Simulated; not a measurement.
Al2O3:

```
Al O
1.0
     2.39880    1.38495    4.46271
    -2.39880    1.38495    4.46271
     0.00000   -2.76990    4.46271
Al O
4 6
Cartesian
  0.0000 0.0000 9.2806
  0.0000 0.0000 4.1075
  0.0000 0.0000 6.6941
  0.0000 0.0000 0.0000
  -0.6910 -1.2973 5.4640
  -1.4690 -0.0502 7.9241
  0.7780 -1.2471 7.9241
  -0.7780 1.2471 5.4640
  1.4690 0.0502 5.4640
  0.6910 1.2973 7.9241
```

Measurements of this composition are mostly on another form, of space group No. 167.

| Item | Value |
| --- | --- |
| Program | unnamed code |
| Task | relaxation of cell and atoms |
| Functional | PBE |
| Potentials or basis | SPMS NC |
| Cutoff | 1034 eV (not typed: the program's choice for these potentials) |
| k mesh | 7 × 7 × 7 |
| Occupations | fermi-dirac, width 0.05 eV |
| Spin | no spin polarisation |

At the start: volume 8.90 Å³/atom.

Question: Where does the relaxation end?

Answer: It ends after 8 steps and the volume is 9.20 Å³/atom (+3.4 %); space group R-3 (No. 148, to 0.05 Å).

The path:
```tsv
step	energy change (eV)	largest force (eV/Å)	volume (Å³)
1	0.0000	0.2173	88.96
2	-0.0408	0.1229	90.21
3	-0.0576	0.0205	91.82
4	-0.0574	0.0102	91.89
5	-0.0575	0.0026	91.88
6	-0.0684	0.0029	91.88
7	-0.0682	0.0009	91.99
8	-0.0684	0.0009	91.99
```

Final structure:
```yaml
crystal:
  lattice:
    - [2.42348, 1.39920, 4.52126]
    - [-2.42348, 1.39920, 4.52126]
    - [0.00000, -2.79839, 4.52126]
  atoms:
    - { symbol: Al, position: [0.69299, 0.69299, 0.69299] }
    - { symbol: Al, position: [0.30701, 0.30701, 0.30701] }
    - { symbol: Al, position: [0.50000, 0.50000, 0.50000] }
    - { symbol: Al, position: [0.00000, 0.00000, 0.00000] }
    - { symbol: O, position: [0.10782, 0.39613, 0.72016] }
    - { symbol: O, position: [0.27984, 0.89218, 0.60387] }
    - { symbol: O, position: [0.60387, 0.27984, 0.89218] }
    - { symbol: O, position: [0.39613, 0.72016, 0.10782] }
    - { symbol: O, position: [0.72016, 0.10782, 0.39613] }
    - { symbol: O, position: [0.89218, 0.60387, 0.27984] }
```

Caveat: the plane-wave basis is chosen anew once the cell has moved, so the energies of steps on either side of that aren't comparable; the pressure holds a Pulay correction of +0.5 GPa for the finite cutoff.

Time and hardware: the PBE cell relaxation behind this (10 atoms in its input) took 75 s of wall time on 4 threads of Arm Neoverse V2, with a peak memory of 0.95 GiB. The command was `dft run input.yaml --threads 4 --pin off --max-ram 11264MiB --backend cpu --events-out ev --progress --plain --runs-dir out`. The host was shared, and the program was a development build.
